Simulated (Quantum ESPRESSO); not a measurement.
# CoTe2 (P-3m1) in Quantum ESPRESSO: single point with PBE

Aim: the single point of CoTe2 with PBE.

Program: Quantum ESPRESSO 7.5. These are calculated values, not measurements. Logs are shortened: lines on timing, memory, paths and dates and some standing lists are left out, and cuts for length are marked.

### 1 The structure

It takes space group P-3m1 (No. 164, trigonal). Conventional cell: a = 3.757 Å, b = 3.757 Å, c = 5.628 Å, α = 90.00°, β = 90.00°, γ = 120.00°. Around Te (site symmetry 3m) lie 3 Co at 2.54 Å. Co (site symmetry -3m) is surrounded by 6 Te at 2.54 Å.

Measurements of this composition are mostly on another form, of space group No. 58.

### 2 Single point, PBE, collinear spin, ferromagnetic start

pw.in reads:

```
&CONTROL
  calculation = 'scf'
  prefix = 'pwscf'
  outdir = './tmp'
  pseudo_dir = './pseudo'
  tprnfor = .true.
  tstress = .true.
  disk_io = 'nowf'
/
&SYSTEM
  ibrav = 0
  nat = 3
  ntyp = 2
  ecutwfc = 55
  ecutrho = 440
  nbnd = 25
  occupations = 'smearing'
  smearing = 'fd'
  degauss = 0.00367493
  nspin = 2
  starting_magnetization(1) = 0
  starting_magnetization(2) = 0.2059
/
&ELECTRONS
  conv_thr = 6d-10
  electron_maxstep = 120
  mixing_beta = 0.3
/
ATOMIC_SPECIES
Te   127.6000 Te_pbe_v1.uspp.F.UPF
Co    58.9332 Co_pbe_v1.2.uspp.F.UPF
CELL_PARAMETERS angstrom
   3.7573615681    0.0000000000    0.0000000000
  -1.8786807840    3.2539705691    0.0000000000
   0.0000000000    0.0000000000    5.6277571790
ATOMIC_POSITIONS crystal
Te     0.3333333333    0.6666666667    0.2353795700
Te     0.6666666667    0.3333333333    0.7646204300
Co     0.0000000000    0.0000000000    0.0000000000
K_POINTS automatic
8 8 5 0 0 0
```

Potentials or basis: SSSP 1.3 efficiency PBE.

The run is started by

```bash
OMP_NUM_THREADS=1 pw.x -in pw.in > pw.out
```

pw.out:

```text
This program is part of the open-source Quantum ESPRESSO suite
     for quantum simulation of materials; please cite
[... 9 lines left out ...]
     --------------------
     sticks:   dense  smooth     PW     G-vecs:    dense   smooth      PW
     Sum        1531     757    223                72473    25515    4089

     Using Slab Decomposition

     bravais-lattice index     =            0
     lattice parameter (alat)  =       7.1004  a.u.
     unit-cell volume          =     464.3319 (a.u.)^3
     number of atoms/cell      =            3
     number of atomic types    =            2
     number of electrons       =        29.00
     number of Kohn-Sham states=           25
     kinetic-energy cutoff     =      55.0000  Ry
     charge density cutoff     =     440.0000  Ry
     scf convergence threshold =      6.0E-10
     mixing beta               =       0.3000
     number of iterations used =            8  plain     mixing
     Exchange-correlation= SLA  PW   PBE  PBE
                           (   1   4   3   4   0   0   0)

     celldm(1)=   7.100384  celldm(2)=   0.000000  celldm(3)=   0.000000
     celldm(4)=   0.000000  celldm(5)=   0.000000  celldm(6)=   0.000000

     crystal axes: (cart. coord. in units of alat)
               a(1) = (   1.000000   0.000000   0.000000 )
               a(2) = (  -0.500000   0.866025   0.000000 )
               a(3) = (   0.000000   0.000000   1.497795 )

     reciprocal axes: (cart. coord. in units 2 pi/alat)
               b(1) = (  1.000000  0.577350 -0.000000 )
               b(2) = (  0.000000  1.154701  0.000000 )
               b(3) = (  0.000000 -0.000000  0.667648 )

     PseudoPot. # 1 for Te read from file:
     Te_pbe_v1.uspp.F.UPF
     Pseudo is Ultrasoft + core correction, Zval =  6.0
     Generated by new atomic code, or converted to UPF format
     Using radial grid of  891 points,  5 beta functions with:
                l(1) =   0
                l(2) =   0
                l(3) =   1
                l(4) =   1
                l(5) =   2
     Q(r) pseudized with  6 coefficients,  rinner =    1.800   1.800   1.800
                                                       1.800   1.800

     PseudoPot. # 2 for Co read from file:
     Co_pbe_v1.2.uspp.F.UPF
     Pseudo is Ultrasoft + core correction, Zval = 17.0
     Generated by new atomic code, or converted to UPF format
     Using radial grid of  863 points,  6 beta functions with:
                l(1) =   0
                l(2) =   0
                l(3) =   1
                l(4) =   1
                l(5) =   2
                l(6) =   2
     Q(r) pseudized with  8 coefficients,  rinner =    1.200   1.200   1.200
                                                       1.200   1.200

     atomic species   valence    mass     pseudopotential
     Te                6.00   127.60000     Te( 1.00)
     Co               17.00    58.93320     Co( 1.00)

     Starting magnetic structure
     atomic species   magnetization
     Te              0.000
     Co              0.206

     12 Sym. Ops., with inversion, found

   Cartesian axes

     site n.     atom                  positions (alat units)
         1        Te     tau(   1) = (  -0.0000000   0.5773503   0.3525503  )
         2        Te     tau(   2) = (   0.5000000   0.2886751   1.1452446  )
         3        Co     tau(   3) = (   0.0000000   0.0000000   0.0000000  )

     number of k points=    40  Fermi-Dirac smearing, width (Ry)=  0.0037
                       cart. coord. in units 2pi/alat
        k(    1) = (   0.0000000   0.0000000   0.0000000), wk =   0.0031250
        k(    2) = (   0.0000000   0.0000000   0.1335296), wk =   0.0062500
        k(    3) = (   0.0000000   0.0000000   0.2670593), wk =   0.0062500
        k(    4) = (   0.0000000   0.1443376   0.0000000), wk =   0.0187500
        k(    5) = (   0.0000000   0.1443376   0.1335296), wk =   0.0187500
        k(    6) = (   0.0000000   0.1443376   0.2670593), wk =   0.0187500
[... 32 lines left out ...]
        k(   39) = (  -0.1250000   0.5051815  -0.1335296), wk =   0.0375000
        k(   40) = (  -0.1250000   0.5051815  -0.2670593), wk =   0.0375000

     Dense  grid:    72473 G-vectors     FFT dimensions: (  48,  48,  72)

     Smooth grid:    25515 G-vectors     FFT dimensions: (  36,  36,  54)

     Check: negative core charge=   -0.000003
     Generating pointlists ...
     new r_m :   0.2790 (alat units)  1.9813 (a.u.) for type    1
     new r_m :   0.2790 (alat units)  1.9813 (a.u.) for type    2

     Initial potential from superposition of free atoms

     starting charge      27.9996, renormalised to      29.0000
     Starting wfcs are   21 randomized atomic wfcs +    4 random wfcs

     Self-consistent Calculation

     iteration #  1     ecut=    55.00 Ry     beta= 0.30
     Davidson diagonalization with overlap
     ethr =  1.00E-02,  avg # of iterations =  6.5

     total energy              =    -348.09255821 Ry
     estimated scf accuracy    <       9.02898909 Ry

     total magnetization       =     2.92 Bohr mag/cell
     absolute magnetization    =     3.03 Bohr mag/cell

     iteration #  2     ecut=    55.00 Ry     beta= 0.30
     Davidson diagonalization with overlap
     ethr =  1.00E-02,  avg # of iterations =  2.7

     total energy              =    -350.98047432 Ry
     estimated scf accuracy    <      14.41224419 Ry

     total magnetization       =     0.22 Bohr mag/cell
     absolute magnetization    =     0.25 Bohr mag/cell

     iteration #  3     ecut=    55.00 Ry     beta= 0.30
     Davidson diagonalization with overlap
     ethr =  1.00E-02,  avg # of iterations =  2.0

     total energy              =    -351.13835558 Ry
     estimated scf accuracy    <       2.28789071 Ry

     total magnetization       =     0.38 Bohr mag/cell
     absolute magnetization    =     0.77 Bohr mag/cell
[... 175 lines left out ...]
     total energy              =    -351.51916546 Ry
     estimated scf accuracy    <          8.1E-09 Ry

     total magnetization       =    -0.00 Bohr mag/cell
     absolute magnetization    =     0.00 Bohr mag/cell

     iteration # 22     ecut=    55.00 Ry     beta= 0.30
     Davidson diagonalization with overlap
     ethr =  2.80E-11,  avg # of iterations =  2.9

     total energy              =    -351.51916546 Ry
     estimated scf accuracy    <          9.3E-10 Ry

     total magnetization       =     0.00 Bohr mag/cell
     absolute magnetization    =     0.00 Bohr mag/cell

     iteration # 23     ecut=    55.00 Ry     beta= 0.30
     Davidson diagonalization with overlap
     ethr =  3.21E-12,  avg # of iterations =  2.4

     Magnetic moment per site  (integrated on atomic sphere of radius R)
     atom   1 (R=0.279)  charge=  2.6877  magn=  0.0000
     atom   2 (R=0.279)  charge=  2.6877  magn=  0.0000
     atom   3 (R=0.279)  charge= 15.8254  magn= -0.0000

     End of self-consistent calculation

 ------ SPIN UP ------------

          k = 0.0000 0.0000 0.0000 (  3247 PWs)   bands (ev):

   -85.2787 -48.6269 -48.5867 -48.5867  -4.3338  -1.4478   3.4297   6.1980
     6.1980   7.9437   7.9437   8.4086  10.0330  10.0330  11.2756  11.3936
    11.3936  13.6937  15.9527  16.2130  16.2130  19.1663  19.5445  19.5445
    20.1141

          k = 0.0000 0.0000 0.1335 (  3217 PWs)   bands (ev):

   -85.2787 -48.6269 -48.5867 -48.5867  -4.2072  -1.8243   4.0987   6.2173
     6.2173   7.9392   7.9392   8.3447   9.9152   9.9152  10.4476  11.5637
    11.5637  13.8092  15.9458  15.9458  16.2508  18.6677  18.6677  18.9817
    20.1091

          k = 0.0000 0.0000 0.2671 (  3211 PWs)   bands (ev):

   -85.2787 -48.6269 -48.5867 -48.5867  -3.9209  -2.4388   5.5119   6.2494
     6.2494   7.8499   7.9325   7.9325   9.2577   9.7533   9.7533  11.8238
    11.8238  14.1665  15.5790  15.5790  16.1327  17.9451  17.9451  18.4626
    19.2392

          k = 0.0000 0.1443 0.0000 (  3203 PWs)   bands (ev):

   -85.2787 -48.6269 -48.5871 -48.5868  -4.1467  -1.3824   3.6338   5.9282
     6.2408   7.6529   7.8125   8.2758   9.1377   9.6164  10.5319  11.4010
    11.5804  14.5594  15.8575  16.7018  16.9455  18.1386  18.4005  18.8404
    19.8267

          k = 0.0000 0.1443 0.1335 (  3205 PWs)   bands (ev):
[... 230 lines left out ...]
          k =-0.1250 0.3608-0.2671 (  3192 PWs)   bands (ev):

   -85.2787 -48.6266 -48.5884 -48.5873  -2.7588  -1.7948   4.2409   4.9336
     6.2680   6.7465   6.9320   7.9933   8.2457   8.6875   8.8060  10.5512
    11.3058  15.0321  15.1868  16.2769  17.1026  18.3708  19.0865  19.3349
    21.0382

          k =-0.1250 0.5052-0.1335 (  3200 PWs)   bands (ev):

   -85.2786 -48.6265 -48.5890 -48.5875  -2.2585  -1.5046   3.6602   4.7903
     5.9626   6.4933   6.9169   7.0536   8.2622   8.3384   8.6682  10.6488
    11.0172  14.0789  14.8748  16.1668  17.5287  19.0858  20.0986  21.5843
    22.6663

          k =-0.1250 0.5052-0.2671 (  3185 PWs)   bands (ev):

   -85.2786 -48.6265 -48.5890 -48.5875  -2.0755  -1.6570   3.4634   4.2544
     6.0700   6.3865   7.2184   7.7151   8.2529   8.4877   8.5038  10.6579
    11.6519  14.2258  15.1130  15.7698  17.1252  17.6487  20.1798  20.8114
    22.1372

 ------ SPIN DOWN ----------

          k = 0.0000 0.0000 0.0000 (  3247 PWs)   bands (ev):

   -85.2788 -48.6270 -48.5868 -48.5868  -4.3337  -1.4477   3.4297   6.1979
     6.1979   7.9436   7.9436   8.4086  10.0331  10.0331  11.2756  11.3935
    11.3935  13.6937  15.9527  16.2130  16.2130  19.1663  19.5446  19.5446
    20.1141

          k = 0.0000 0.0000 0.1335 (  3217 PWs)   bands (ev):

   -85.2788 -48.6270 -48.5868 -48.5868  -4.2072  -1.8242   4.0988   6.2173
     6.2173   7.9391   7.9391   8.3447   9.9152   9.9152  10.4476  11.5636
    11.5636  13.8092  15.9459  15.9459  16.2508  18.6677  18.6677  18.9817
    20.1086

          k = 0.0000 0.0000 0.2671 (  3211 PWs)   bands (ev):

   -85.2788 -48.6270 -48.5868 -48.5868  -3.9209  -2.4388   5.5119   6.2494
     6.2494   7.8499   7.9325   7.9325   9.2577   9.7533   9.7533  11.8237
    11.8237  14.1665  15.5790  15.5790  16.1328  17.9451  17.9451  18.4626
    19.2392

          k = 0.0000 0.1443 0.0000 (  3203 PWs)   bands (ev):

   -85.2788 -48.6270 -48.5871 -48.5869  -4.1467  -1.3823   3.6338   5.9282
     6.2408   7.6529   7.8124   8.2757   9.1377   9.6165  10.5319  11.4010
    11.5804  14.5594  15.8575  16.7018  16.9455  18.1386  18.4005  18.8405
    19.8267

          k = 0.0000 0.1443 0.1335 (  3205 PWs)   bands (ev):
[... 230 lines left out ...]
          k =-0.1250 0.3608-0.2671 (  3192 PWs)   bands (ev):

   -85.2787 -48.6267 -48.5885 -48.5873  -2.7588  -1.7948   4.2409   4.9336
     6.2680   6.7464   6.9320   7.9933   8.2457   8.6875   8.8059  10.5512
    11.3057  15.0321  15.1869  16.2769  17.1027  18.3708  19.0865  19.3349
    21.0382

          k =-0.1250 0.5052-0.1335 (  3200 PWs)   bands (ev):

   -85.2787 -48.6266 -48.5890 -48.5875  -2.2585  -1.5046   3.6602   4.7903
     5.9626   6.4933   6.9169   7.0536   8.2622   8.3384   8.6681  10.6488
    11.0171  14.0789  14.8748  16.1668  17.5287  19.0858  20.0986  21.5843
    22.6663

          k =-0.1250 0.5052-0.2671 (  3185 PWs)   bands (ev):

   -85.2787 -48.6266 -48.5890 -48.5875  -2.0755  -1.6569   3.4634   4.2544
     6.0701   6.3865   7.2183   7.7151   8.2529   8.4877   8.5038  10.6579
    11.6518  14.2259  15.1130  15.7699  17.1252  17.6487  20.1798  20.8114
    22.1371

     the Fermi energy is     9.2347 ev

!    total energy              =    -351.51916546 Ry
     estimated scf accuracy    <          1.0E-10 Ry
     smearing contrib. (-TS)   =      -0.00089505 Ry
     internal energy E=F+TS    =    -351.51827041 Ry

     The total energy is F=E-TS. E is the sum of the following terms:
     one-electron contribution =    -301.88135027 Ry
     hartree contribution      =     163.46810295 Ry
     xc contribution           =     -61.66848335 Ry
     ewald contribution        =    -151.43653974 Ry

     total magnetization       =    -0.00 Bohr mag/cell
     absolute magnetization    =     0.00 Bohr mag/cell

     convergence has been achieved in  23 iterations

     Forces acting on atoms (cartesian axes, Ry/au):

     atom    1 type  1   force =     0.00000000    0.00000000    0.01158187
     atom    2 type  1   force =     0.00000000    0.00000000   -0.01158187
     atom    3 type  2   force =     0.00000000    0.00000000    0.00000000

     Total force =     0.016379     Total SCF correction =     0.000002

     Computing stress (Cartesian axis) and pressure

          total   stress  (Ry/bohr**3)                   (kbar)     P=       24.41
   0.00019976  -0.00000000   0.00000000           29.39       -0.00        0.00
  -0.00000000   0.00019976   0.00000000           -0.00       29.39        0.00
   0.00000000   0.00000000   0.00009824            0.00        0.00       14.45

=------------------------------------------------------------------------------=
   JOB DONE.
=------------------------------------------------------------------------------=
```

Run time: 4.2 min. Hardware: 1 thread of Arm Neoverse V1, shared host; peak memory 0.39 GiB.

Results:

- Free energy: -4782.6619 eV
- Pressure: 2.4 GPa
- Largest force: 0.298 eV/Å
- Band gap on the k mesh: none (metal or under the smearing width)
- Net moment: 0.00 μB per cell
- Absolute moment: 0.00 μB per cell
- Valence electrons inside the program's atomic spheres: Te 2.69; Co 15.83

Forces in eV/Å, atoms in the order of the input:
```
Te   0.000  0.000  0.298
Te   0.000  0.000 -0.298
Co   0.000  0.000  0.000
```

Caveat: the starting moments collapsed, and a magnetic state may lie lower; this functional lacks dispersion, which binds the layers, so the pressure and a relaxed spacing across them are unreliable.
